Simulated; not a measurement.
Run this with the DFT code, driven from Python and show what comes out.

Script `ba2cd2as3_convert.py`:
```python
# -*- coding: utf-8 -*-
"""Write the input file for Ba2Cd2As3 without running it."""

import logging
import sys

import dft as az

logging.basicConfig(stream=sys.stdout, format="[%(levelname)s] %(message)s")
log = logging.getLogger("calc")
log.setLevel(logging.INFO)

K_LENGTH = 17
FUNCTIONAL = "lda"
SMEARING = "Fixed"

xtal = (
    az.Lattice.of((8.59385, -2.2736, 0.0), (8.59385, 2.2736, 0.0), (-7.594093, 0.0, 10.210926))
    .atom("Ba", (0.268933, 0.268933, 0.66833))
    .atom("Ba", (0.731067, 0.731067, 0.33167))
    .atom("Ba", (0.39225, 0.39225, 0.04756))
    .atom("Ba", (0.60775, 0.60775, 0.95244))
    .atom("Cd", (0.04089, 0.04089, 0.31521))
    .atom("Cd", (0.95911, 0.95911, 0.68479))
    .atom("Cd", (0.41066, 0.41066, 0.34843))
    .atom("Cd", (0.58934, 0.58934, 0.65157))
    .atom("As", (0.0722, 0.0722, 0.11742))
    .atom("As", (0.9278, 0.9278, 0.88258))
    .atom("As", (0.15243, 0.15243, 0.80032))
    .atom("As", (0.84757, 0.84757, 0.19968))
    .atom("As", (0.38406, 0.38406, 0.53873))
    .atom("As", (0.61594, 0.61594, 0.46127))
)

calculation = (
    xtal.calculation()
    .kpoints(length=K_LENGTH)
    .functional(FUNCTIONAL)
    .pseudopotentials("paw")
    .occupations(SMEARING)
    .density_of_states(projected=True, energy_step=0.02)
)
text = calculation.to_yaml()
print(text)
print("sections:", sorted(calculation.input().to_dict()))
```

```console
$ python ba2cd2as3_convert.py
crystal:
  lattice:
    - [8.59385, -2.2736, 0.0]
    - [8.59385, 2.2736, 0.0]
    - [-7.594093, 0.0, 10.210926]
  atoms:
    - { symbol: Ba, position: [0.268933, 0.268933, 0.66833] }
    - { symbol: Ba, position: [0.731067, 0.731067, 0.33167] }
    - { symbol: Ba, position: [0.39225, 0.39225, 0.04756] }
    - { symbol: Ba, position: [0.60775, 0.60775, 0.95244] }
    - { symbol: Cd, position: [0.04089, 0.04089, 0.31521] }
    - { symbol: Cd, position: [0.95911, 0.95911, 0.68479] }
    - { symbol: Cd, position: [0.41066, 0.41066, 0.34843] }
    - { symbol: Cd, position: [0.58934, 0.58934, 0.65157] }
    - { symbol: As, position: [0.0722, 0.0722, 0.11742] }
    - { symbol: As, position: [0.9278, 0.9278, 0.88258] }
    - { symbol: As, position: [0.15243, 0.15243, 0.80032] }
    - { symbol: As, position: [0.84757, 0.84757, 0.19968] }
    - { symbol: As, position: [0.38406, 0.38406, 0.53873] }
    - { symbol: As, position: [0.61594, 0.61594, 0.46127] }
kpoints:
  mp_grid:
    grid: [4, 4, 2]
hamiltonian:
  xc: lda
  pseudopotentials:
    kind: paw
scf:
  occupations:
    method: fixed
output:
  dos:
    de: 0.02
    projected: true

sections: ['crystal', 'hamiltonian', 'kpoints', 'output', 'scf']
```

The input is only written out: it wasn't run, and its settings aren't tested. Fixed occupations are right only where the crystal has a gap.

(A comment or docstring line of the script was reworded after the run, the code is as it ran.)

Time and hardware: the run behind this (14 atoms in its input) took 0.4 s of wall time on one thread of Arm Neoverse V1. The host was shared, and the program was a development build.
